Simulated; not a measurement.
# AgI: stiffness from a series of strains

```xyz
4
Lattice="4.5800 0.0000 0.0000 0.0000 4.5800 0.0000 0.0000 0.0000 6.0000" Properties=species:S:1:pos:R:3 pbc="T T T"
Ag    0.0000    0.0000    0.0000
Ag    2.2900    2.2900    0.0000
I     2.2900    0.0000    1.8000
I     0.0000    2.2900    4.2000
```

Atoms are numbered in the order listed.

The cell is COD entry 1509387, as deposited and not checked against the literature; nothing was relaxed.

Spin–orbit coupling is left out, though it moves levels of the heavy atoms by tenths of an eV or more.

Computed with DFT, PBEsol, all-electron LAPW, scalar-relativistic.

Settings: a Γ-centred 5×5×4 k mesh, Fermi–Dirac smearing of 0.01 eV, basis error target 1 meV/atom, no spin polarisation.

The strain is applied along the Cartesian axes of the cell as listed (the other components stay zero). Fractional coordinates are held (clamped ions).

σ is the change of stress from the unstrained cell, whose pressure is -2.22 GPa (positive in compression); in σ tension is positive, so slopes are stress–strain coefficients at that pressure.

Only quantities that a quadratic follows smoothly over the whole series are listed; rougher ones are left out.

```tsv
εxx = εyy	σzz (GPa)	σxx (GPa)
-0.0300	-2.06	-2.07
-0.0200	-1.28	-1.29
0.0000	0.00	0.00
0.0100	0.52	0.53
0.0200	0.97	1.00
0.0300	1.36	1.41
```

Question: Fit the series and read off the stiffness at zero strain.

Answer: Least-squares fits y = p0 + p1 x + p2 x² to the rows give σzz (GPa): p1 = 56.7, p2 = -380; σxx (GPa): p1 = 57.7, p2 = -360. So C13 + C23 = 57 GPa and C11 + C12 = 58 GPa, for these axes.

Question: One run, at εxx = εyy = -0.0100, is withheld. Predict its row.

Answer: The fits give -0.61, -0.62; the run gave -0.60, -0.60.

Run times: 7 timed runs behind this (inputs of 4 atoms) took 33 to 93 s of wall time each (median 39 s), on one thread of Arm Neoverse V1 or Intel Xeon Platinum 8488C (Sapphire Rapids). Launch command: `dft run input.yaml --threads 1 --pin off --max-ram 6144MiB --backend cpu --events-out ev --progress --plain --runs-dir out`. The hosts were shared, and the program was a development build.
